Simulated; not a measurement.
A 7-atom cell of Al₂Te₅ (C2/m) from a materials database, relaxed with r2SCAN+rVV10. Space group C2/m (No. 12), monoclinic; a = 13.687 Å, b = 4.173 Å, c = 9.923 Å, β = 126.7° in the conventional setting, 32.45 Å³ an atom. Around Al lie 4 Te at 2.57–2.68 Å; around Te lie 1 Al at 2.57 Å and 2 Te at 3.02 Å; around Te lie 4 Te at 3.02 Å; around Te lie 3 Al at 2.67–2.68 Å.

```cif
data_structure
_symmetry_space_group_name_H-M 'P 1'
_symmetry_Int_Tables_number 1
_cell_length_a 7.1545
_cell_length_b 7.1545
_cell_length_c 9.9233
_cell_angle_alpha 124.889
_cell_angle_beta 124.889
_cell_angle_gamma 33.913
_cell_volume 227.14
loop_
_atom_site_label
_atom_site_type_symbol
_atom_site_fract_x
_atom_site_fract_y
_atom_site_fract_z
_atom_site_occupancy
Al1 Al 0.37256 0.37256 0.59694 1
Al2 Al 0.62744 0.62744 0.40306 1
Te1 Te 0.58849 0.58849 0.87547 1
Te2 Te 0.41151 0.41151 0.12453 1
Te3 Te 0.00000 0.00000 0.00000 1
Te4 Te 0.18195 0.18195 0.60724 1
Te5 Te 0.81805 0.81805 0.39276 1
```

3 runs of a plane-wave code on this cell differ in the functional (and in the settings that go with it). Levels are in eV from each run's valence top; v1 is the last filled band, c1 the first empty one.

Run A, mean stress +0.7 GPa (compression positive):

| point | v2 | v1 | c1 | c2 |
| --- | --- | --- | --- | --- |
| Γ | -0.71 | -0.64 | 1.85 | 2.12 |
| C | -1.31 | -1.20 | 1.75 | 2.04 |
| Y₂ | -0.47 | -0.30 | 1.34 | 1.64 |
| M₂ | -0.47 | -0.44 | 1.18 | 1.73 |
| D | -1.13 | -0.95 | 2.07 | 2.40 |
| A | -0.39 | 0.00 | 1.67 | 1.68 |

Run B, mean stress 0.0 GPa (compression positive):

| point | v2 | v1 | c1 | c2 |
| --- | --- | --- | --- | --- |
| Γ | -0.64 | -0.59 | 2.92 | 3.20 |
| C | -1.28 | -1.19 | 2.79 | 3.14 |
| Y₂ | -0.33 | -0.32 | 2.35 | 2.69 |
| M₂ | -0.32 | -0.28 | 2.21 | 2.80 |
| D | -1.04 | -0.88 | 3.17 | 3.49 |
| A | -0.25 | 0.00 | 2.69 | 2.74 |

Run C, mean stress +0.1 GPa (compression positive):

| point | v2 | v1 | c1 | c2 |
| --- | --- | --- | --- | --- |
| Γ | -0.64 | -0.63 | 2.26 | 2.52 |
| C | -1.28 | -1.19 | 2.14 | 2.47 |
| Y₂ | -0.37 | -0.31 | 1.69 | 2.04 |
| M₂ | -0.36 | -0.31 | 1.55 | 2.14 |
| D | -1.05 | -0.89 | 2.50 | 2.82 |
| A | -0.29 | 0.00 | 2.02 | 2.08 |

**Question.** Match the runs to r2SCAN, HSE06, PBE0.

**Answer.** A is r2SCAN, B is PBE0, C is HSE06. In order of the gap: r2SCAN 1.18, HSE06 1.55, PBE0 2.21 eV.

The values are computed, spin-unpolarised, and not measurements.

Spin-orbit coupling is left out, which matters wherever the heavy atoms make up the band edges.

The program warns that its thresholds are loose for a hybrid's stress.

The meshes of the hybrids are coarse, so their gaps aren't converged to the digits shown.

Time and hardware: 6 timed runs behind this (inputs of 7 atoms) took 17 s to 3.5 min of wall time each (median 1.8 min), on 4 threads of Arm Neoverse V1. Among them: PBE band structure, 17 s; r2SCAN single point, 25 s; r2SCAN+rVV10 relaxation, 2.7 min; HSE06 single point, 3.5 min; PBE0 single point, 3.5 min. Launch command: `dft run input.yaml --threads 4 --pin off --max-ram 5529MiB --backend cpu --events-out ev --progress --plain --runs-dir out`. The times give a sense of scale, and aren't a controlled comparison. The hosts were shared, so the times are rough. The program was a development build.
